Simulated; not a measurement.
# MnSe: equation of state

The task here is to estimate one member of a computed series from the others.

Program: an electronic-structure code. Level of theory: DFT LDA, scalar-relativistic. These are calculated values, not measurements.

## The structure to begin with

Symmetry: F-43m, No. 216, cubic system. The conventional cell has a = 5.921 Å, b = 5.921 Å, c = 5.921 Å, α = 90.00°, β = 90.00°, γ = 90.00°. Mn (site symmetry -43m) has 4 Se at 2.56 Å as nearest neighbours. Around Se (site symmetry -43m) lie 4 Mn at 2.56 Å.

As a file:

```cif
data_structure
_symmetry_space_group_name_H-M 'P 1'
_symmetry_Int_Tables_number 1
_cell_length_a 4.1868
_cell_length_b 4.1868
_cell_length_c 4.1868
_cell_angle_alpha 60.000
_cell_angle_beta 60.000
_cell_angle_gamma 60.000
_cell_volume 51.90
loop_
_atom_site_label
_atom_site_type_symbol
_atom_site_fract_x
_atom_site_fract_y
_atom_site_fract_z
_atom_site_occupancy
Mn1 Mn 0.00000 0.00000 0.00000 1
Se1 Se 0.75000 0.75000 0.75000 1
```

Structure from a Materials Project entry, not relaxed further.

Atoms are numbered in the order of the input: Mn1, Se2.

The first run:

Contents of input.yaml:

```yaml
crystal:
  lattice:
    - [0.0, 2.9205274557, 2.9205274557]
    - [2.9205274557, 0.0, 2.9205274557]
    - [2.9205274557, 2.9205274557, 0.0]
  atoms:
    - { symbol: Mn, position: [0.0, 0.0, 0.0], spin: 4.0 }
    - { symbol: Se, position: [0.75, 0.75, 0.75] }
magnetization:
  spin_polarized: true
kpoints:
  mp_grid: { grid: [10, 10, 10] }
scf:
  occupations: { method: fermi_dirac, width: 0.08 }
hamiltonian:
  xc: lda
  pseudopotentials: { kind: all_electron, lapw: { basis_error: 0.0005 } }
output:
  forces: true
  stress: true
  eigenvalues: true
```

Run with:

```sh
$ dft run input.yaml --threads 1 --pin off --max-ram 3072MiB --backend cpu --events-out ev --progress --plain --runs-dir out
```

Steps of the session up to this table: Volume × 0.96, LAPW; Volume × 0.96, PAW; Volume × 0.96, crystal datasets; Volume × 0.98, LAPW; Volume × 0.98, PAW; Volume × 1.02, LAPW; Volume × 1.02, PAW; Volume × 1.04, LAPW; Volume × 1.04, PAW; Volume × 1.04, crystal datasets.

One table of the session follows, with a row left open; its other results are not shown here.

It belongs to the step «The equation of state». 

```
          method  volume (Å³/atom)  pressure (GPa)  moment Mn1 (μB)  moment Se2 (μB)
            LAPW            24.911           -3.70             4.28             0.11
            LAPW            25.430               ?                ?                ?
            LAPW            25.949           -4.95             4.36             0.12
            LAPW            26.467           -5.55             4.40             0.12
            LAPW            26.986           -6.12             4.43             0.12
             PAW            24.911           -3.70             4.12             0.09
             PAW            25.430           -4.34             4.16             0.09
             PAW            25.949           -4.96             4.21             0.10
             PAW            26.467           -5.56             4.24             0.10
             PAW            26.986           -6.13             4.27             0.10
crystal datasets            24.911           -3.70             4.12             0.09
crystal datasets            25.949           -4.95             4.20             0.10
crystal datasets            26.986           -6.12             4.27             0.10
```

Estimate the missing values for LAPW, 25.430.

The run gave: pressure (GPa): -4.33; moment Mn1 (μB): 4.32; moment Se2 (μB): 0.12. In the column «pressure (GPa)» it lies between PAW, 25.430 (-4.34) and LAPW, 24.911 (-3.70).

To keep in mind: Warnings in the runs' records: crystal datasets made.

Cost: 13 timed runs behind this (inputs of 2 atoms) took 13 to 95 s of wall time each (median 54 s), on one thread (processor not recorded). The program was a development build.
